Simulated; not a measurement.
## BaSi, vacancy hop by nudged elastic band

The command:

```bash
dft run input.yaml --threads 4 --pin off --max-ram 8192MiB --backend cpu --events-out ev --progress --plain --runs-dir out
```

input.yaml:

```yaml
crystal:
  lattice:
    - [10.130496, 0.0, 0.0]
    - [2.532624, -6.008686, 0.0]
    - [0.0, 0.0, -8.323206]
  atoms:
    - { symbol: Ba, position: [0.06561381, 0.72272253, 0.37362661] }
    - { symbol: Ba, position: [0.42833617, 0.29033775, 0.12419992] }
    - { symbol: Si, position: [0.22068059, 0.12055793, 0.37530875] }
    - { symbol: Si, position: [0.27543688, 0.88048496, 0.1246841] }
    - { symbol: Ba, position: [0.07172359, 0.72093111, 0.87564582] }
    - { symbol: Ba, position: [0.42573452, 0.27941934, 0.62250451] }
    - { symbol: Si, position: [0.22151416, 0.1256093, 0.87756915] }
    - { symbol: Si, position: [0.28210609, 0.87533031, 0.6286355] }
    - { symbol: Ba, position: [0.92938095, 0.28265381, 0.12255962] }
    - { symbol: Si, position: [0.71852613, 0.1257592, 0.37327508] }
    - { symbol: Si, position: [0.7829921, 0.87794677, 0.12175251] }
    - { symbol: Ba, position: [0.57051431, 0.71637606, 0.87712273] }
    - { symbol: Ba, position: [0.92660422, 0.28729647, 0.62338732] }
    - { symbol: Si, position: [0.71804577, 0.12540464, 0.87109733] }
    - { symbol: Si, position: [0.78160066, 0.8741764, 0.62506836] }
kpoints:
  mp_grid: { grid: [2, 2, 2] }
magnetization:
  spin_polarized: false
scf:
  occupations: { method: gaussian, width: 0.1 }
hamiltonian:
  pseudopotentials: { kind: paw }
  xc: pbe
basis:
  ecutwfc: 420
neb:
  images: 3
  relax_end_points: true
  climbing: true
  f_tol: 0.05
  max_iterations: 40
  order_check: false
  final_atoms:
    - { symbol: Ba, position: [0.06561381, 0.72272253, 0.37362661] }
    - { symbol: Ba, position: [0.42833617, 0.29033775, 0.12419992] }
    - { symbol: Si, position: [0.22068059, 0.12055793, 0.37530875] }
    - { symbol: Si, position: [0.27543688, 0.88048496, 0.1246841] }
    - { symbol: Ba, position: [0.07172359, 0.72093111, 0.87564582] }
    - { symbol: Ba, position: [0.57070956, -0.2796775, 0.37548454] }
    - { symbol: Si, position: [0.22151416, 0.1256093, 0.87756915] }
    - { symbol: Si, position: [0.28210609, 0.87533031, 0.6286355] }
    - { symbol: Ba, position: [0.92938095, 0.28265381, 0.12255962] }
    - { symbol: Si, position: [0.71852613, 0.1257592, 0.37327508] }
    - { symbol: Si, position: [0.7829921, 0.87794677, 0.12175251] }
    - { symbol: Ba, position: [0.57051431, 0.71637606, 0.87712273] }
    - { symbol: Ba, position: [0.92660422, 0.28729647, 0.62338732] }
    - { symbol: Si, position: [0.71804577, 0.12540464, 0.87109733] }
    - { symbol: Si, position: [0.78160066, 0.8741764, 0.62506836] }
```

Origin of the cell: a database entry, scaled a little.

The cell is 2×1×2 cells of BaSi with one Ba taken out; atom 6 (Ba) hops into the empty site, 3.94 Å away before the end points are relaxed. All atoms were shaken by about 0.02 Å first.

Output (shortened):

```
Warning: neb: disabling space-group detection — the band's intermediate images generally break the endpoint symmetry, so no spatial operation reduces the k-mesh or symmetrises the density, ex […]
Pseudopotentials: kind: paw
Pseudopotential: Ba, paw, valence charge 10, recommended cutoff 420 eV (normal), Ba.paw
Pseudopotential: Si, paw, valence charge 4, recommended cutoff 420 eV (normal), Si.paw
Functional definition: PBE
  exchange = pbe_x(kappa = kappa, mu = beta*pi^2/3)
  correlation = pbe_c(beta = beta)
parallel-image band execution: 3 concurrent image workers
NEB image 0
Crystal: 15 atoms, lattice volume = 506.642 Å³
Basis set: ecut = 420 eV, 9893 PW (Γ), exchange–correlation on 144×90×120 points (8 copies of the dense FFT grid, shifted against one another)
Bands: 66, of which v1, the nominal top of the filled ones, is band 51 counted from 1 (50 counted from 0)
[… 6 lines left out …]
Initial density: superposition of atomic densities (neutral atoms: chi_scale 0, normalization atom), corrected by the library's trained network
Functional: x = pbe(κ = 0.804, μ = 0.219515), c = pbe(β = 0.066725)
SCF iter   1: F=—  HF=-46737.959883 eV  Δρ=2.12e-3  dr2=5.74e-2
SCF iter   2: F=—  HF=-46737.957797 eV  Δρ=8.62e-4  dr2=7.33e-3
SCF iter   3: F=—  HF=-46737.957818 eV  Δρ=4.20e-4  dr2=2.95e-3
[… 2 lines left out …]
SCF iter   6: F=—  HF=-46737.957452 eV  Δρ=1.71e-5  dr2=5.25e-6
SCF iter   7: F=—  HF=-46737.957452 eV  Δρ=6.03e-6  dr2=5.73e-7
SCF iter   8: F=-46737.957452 eV  HF=-46737.957452 eV  Δρ=2.23e-6  dr2=7.21e-8
NEB iter   1: max|band force component| = 1.584e0 eV/Å  barrier→ = 1.6131 eV  barrier← = 1.6131 eV  Δτ_max = 0.2000 Å  (44 SCF iters)
NEB iter   2: max|band force component| = 4.261e-1 eV/Å  barrier→ = 0.8841 eV  barrier← = 0.8841 eV  CI = image 2  Δτ_max = 0.0729 Å  (24 SCF iters)
NEB iter   3: max|band force component| = 9.128e-2 eV/Å  barrier→ = 0.8220 eV  barrier← = 0.8219 eV  CI = image 2  Δτ_max = 0.0374 Å  (21 SCF iters)
NEB iter   4: max|band force component| = 4.732e-2 eV/Å  barrier→ = 0.8088 eV  barrier← = 0.8088 eV  CI = image 2  Δτ_max = 0.0248 Å  (21 SCF iters)
NEB iter   5: max|band force component| = 4.946e-2 eV/Å  barrier→ = 0.8056 eV  barrier← = 0.8056 eV  CI = image 2  Δτ_max = 0.0000 Å  (6 SCF iters)
--- NEB band (5 images, 5 band iterations, 116 SCF iterations, 72 more in tests of the images' electronic states and relaxations of end points) ---
  forward barrier  = 0.805590 eV
  backward barrier = 0.805576 eV
  lagrangian_above_aufbau_ev (what the smearing adds, to first order; not taken off the barriers): saddle image -0.012446 eV, end points -0.023733 and -0.023736 eV
  climbing image's point = of an order that was not read
  energies are F+E_penalty+E_count in eV, relative to image 0
  image     s (Å)  Δ vs image 0  max|band force component| (eV/Å)
      0    0.0000      0.000000                                 —
      1    0.9560      0.417665                          4.930e-2
  *   2    1.9174      0.805590                          2.868e-2
      3    2.8798      0.417039                          4.946e-2
      4    3.8366      0.000014                                 —
```

The converged band:

```json
{"image": "0", "path over all atoms (Å)": "0.00", "ΔF (eV)": "0.000", "Ba x": "5.15", "y": "-1.61", "z (Å)": "-5.06"}
{"image": "1", "path over all atoms (Å)": "0.96", "ΔF (eV)": "0.418", "Ba x": "5.11", "y": "-0.80", "z (Å)": "-4.70"}
{"image": "2", "path over all atoms (Å)": "1.92", "ΔF (eV)": "0.806", "Ba x": "5.06", "y": "-0.01", "z (Å)": "-4.16"}
{"image": "3", "path over all atoms (Å)": "2.88", "ΔF (eV)": "0.417", "Ba x": "5.02", "y": "0.78", "z (Å)": "-3.61"}
{"image": "4", "path over all atoms (Å)": "3.84", "ΔF (eV)": "0.000", "Ba x": "4.98", "y": "1.59", "z (Å)": "-3.25"}
```

Relaxed start, forces in eV/Å:

```xyz
15
Lattice="10.130 0.000 0.000 2.533 -6.009 0.000 0.000 0.000 -8.323" Properties=species:S:1:pos:R:3:forces:R:3 pbc="T T T" image=0
Ba    2.626   -4.369   -3.117   -0.001    0.000    0.000
Ba    5.147   -1.609   -1.171    0.000    0.000    0.000
Si    2.438   -0.789   -3.116    0.000    0.001    0.000
Si    5.003   -5.423   -1.009    0.001   -0.001    0.000
Ba    2.593   -4.302   -7.278   -0.001    0.001    0.000
Ba    5.147   -1.609   -5.062    0.000   -0.001    0.000
Si    2.528   -0.772   -7.278   -0.002    0.001    0.001
Si    5.003   -5.423   -5.224    0.002   -0.001   -0.001
Ba   10.006   -1.779   -1.104    0.001    0.000    0.000
Si    7.608   -0.480   -3.116   -0.002    0.001    0.000
Si   10.213   -5.264   -0.980    0.000    0.000   -0.001
Ba    7.565   -4.341   -7.278    0.000    0.000    0.000
Ba   10.006   -1.779   -5.129    0.001   -0.001    0.000
Si    7.562   -0.690   -7.278    0.000    0.000    0.000
Si   10.213   -5.264   -5.253    0.000   -0.001    0.001
```

Highest image (2), forces in eV/Å:

```xyz
15
Lattice="10.130 0.000 0.000 2.533 -6.009 0.000 0.000 0.000 -8.323" Properties=species:S:1:pos:R:3:forces:R:3 pbc="T T T" image=2
Ba    2.702   -4.192   -3.160    0.005    0.005    0.029
Ba    5.173   -1.694   -0.967   -0.015   -0.006    0.003
Si    2.202   -0.804   -3.077    0.015    0.020   -0.027
Si    5.108   -5.410   -1.063   -0.014   -0.003   -0.010
Ba    2.636   -4.271   -7.314   -0.004    0.006   -0.021
Ba    5.064   -0.010   -4.158    0.000    0.000    0.000
Si    2.526   -0.804   -7.306   -0.007   -0.007    0.004
Si    4.731   -5.482   -5.266    0.018   -0.025    0.022
Ba   10.024   -1.758   -1.001    0.004   -0.006    0.020
Si    7.929   -0.547   -3.049   -0.018    0.025   -0.022
Si   10.134   -5.225   -1.009    0.007    0.007   -0.004
Ba    7.487   -4.335   -7.349    0.015    0.006   -0.003
Ba    9.958   -1.837   -5.155   -0.005   -0.005   -0.028
Si    7.552   -0.619   -7.253    0.014    0.003    0.010
Si   10.458   -5.225   -5.238   -0.015   -0.020    0.027
```

Relaxed end, forces in eV/Å:

```xyz
15
Lattice="10.130 0.000 0.000 2.533 -6.009 0.000 0.000 0.000 -8.323" Properties=species:S:1:pos:R:3:forces:R:3 pbc="T T T" image=4
Ba    2.653   -4.251   -3.186    0.003    0.001    0.001
Ba    5.096   -1.687   -1.038   -0.005   -0.003    0.001
Si    2.448   -0.765   -3.062   -0.002   -0.001   -0.001
Si    5.098   -5.339   -1.037   -0.001    0.001   -0.001
Ba    2.653   -4.250   -7.211    0.003    0.000   -0.002
Ba    4.980    1.590   -3.253    0.002    0.000   -0.004
Si    2.448   -0.765   -7.336   -0.001   -0.001    0.002
Si    5.052   -5.550   -5.199    0.004    0.004   -0.001
Ba   10.069   -1.728   -1.038   -0.003    0.001    0.001
Si    7.656   -0.606   -3.091    0.000   -0.001    0.001
Si   10.132   -5.257   -1.037    0.001    0.001    0.000
Ba    7.512   -4.419   -7.145    0.001   -0.001    0.004
Ba   10.035   -1.660   -5.199   -0.003   -0.001    0.000
Si    7.657   -0.606   -7.307    0.000   -0.002    0.000
Si   10.221   -5.240   -5.199    0.001    0.002    0.000
```

Barrier of this path: 0.81 eV forwards, 0.81 eV backwards, after 5 band iterations.

Caveats: the k mesh is coarse if the cell is a metal; a small cell with a neutral vacancy and no spin, whose shape can make like sites unlike; the cell is held at a rescaled volume, and strain moves barriers; the hop was drawn among near neighbours and need not be the easiest path; few images and a loose tolerance, and neither the top nor the ends were tested for their order.

The run took 2.1 min on 4 threads of Arm Neoverse V1 (shared host), peak memory 1.9 GiB, from the program's own first density.
